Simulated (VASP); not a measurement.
# Elastic tensor: assorted systems

PBE, elastic tensor by finite differences, VASP 6.6.1. Geometry: relaxed with this functional. Cutoff, mesh and other numerical settings are chosen for each system.

| System | Space group | Bulk modulus (GPa) | Shear modulus (GPa) | Young's modulus (GPa) | Poisson's ratio |
|---|---|---|---|---|---|
| C | Fd-3m | 436.3 | 520.1 | 1116.6 | 0.073 |
| GaN | P6_3mc | 171.6 | 104.7 | 261.1 | 0.246 |
| MgO | Fm-3m | 153.6 | 120.6 | 286.8 | 0.189 |
| ZnO | P6_3mc | 129.8 | 41.3 | 112.0 | 0.356 |
| HfO₂ | Fm-3m | 254.5 | 115.0 | 299.8 | 0.304 |
| Si | Fd-3m | 89.0 | 62.7 | 152.4 | 0.215 |
| NbP | I4_1md | 192.7 | 111.0 | 279.4 | 0.258 |
| Fe | Im-3m | 186.1 | 81.8 | 214.0 | 0.308 |
| Sn | Fd-3m | 35.8 | 20.3 | 51.2 | 0.261 |
| PbTe | Fm-3m | 38.8 | 24.1 | 60.0 | 0.242 |

Over these 10 rows, Young's modulus rises as bulk modulus rises (rank correlation 0.90).

Limits: the cell was relaxed beforehand at a higher cutoff and on a dense mesh; whether these settings would do for relaxing it wasn't tried.

## Input for MgO (Fm-3m)

INCAR:
```
PREC = Accurate ; ENCUT = 880
EDIFF = 1E-7 ; ISMEAR = 0
SIGMA = 0.02 ; LREAL = F
LASPH = T ; ALGO = Normal
NELM = 120 ; LWAVE = F
LCHARG = F ; GGA = PE
IBRION = 6 ; NFREE = 2
POTIM = 0.015 ; NSW = 1
ISIF = 3 ; KPAR = 2
```

KPOINTS:
```
Automatic mesh
0
Gamma
  14 14 14
  0 0 0
```

POSCAR:
```
MgO
1.0
    0.0000000000      2.1224049086      2.1224049086
    2.1224049086      0.0000000000      2.1224049086
    2.1224049086      2.1224049086      0.0000000000
Mg O
1 1
Direct
    0.0000000000      0.0000000000      0.0000000000
    0.5000000000      0.5000000000      0.5000000000
```

Commands:
```
cat potpaw_PBE.64/Mg/POTCAR potpaw_PBE.64/O/POTCAR > POTCAR
mpirun -np 2 vasp_std > vasp.out
```

Timing: 10 timed runs behind this needed 3.3 to 37 min of wall time each (median 17 min), on 2 to 4 MPI ranks of various AMD EPYC and Intel Xeon processors. The hosts were shared with other jobs, which can slow a run.
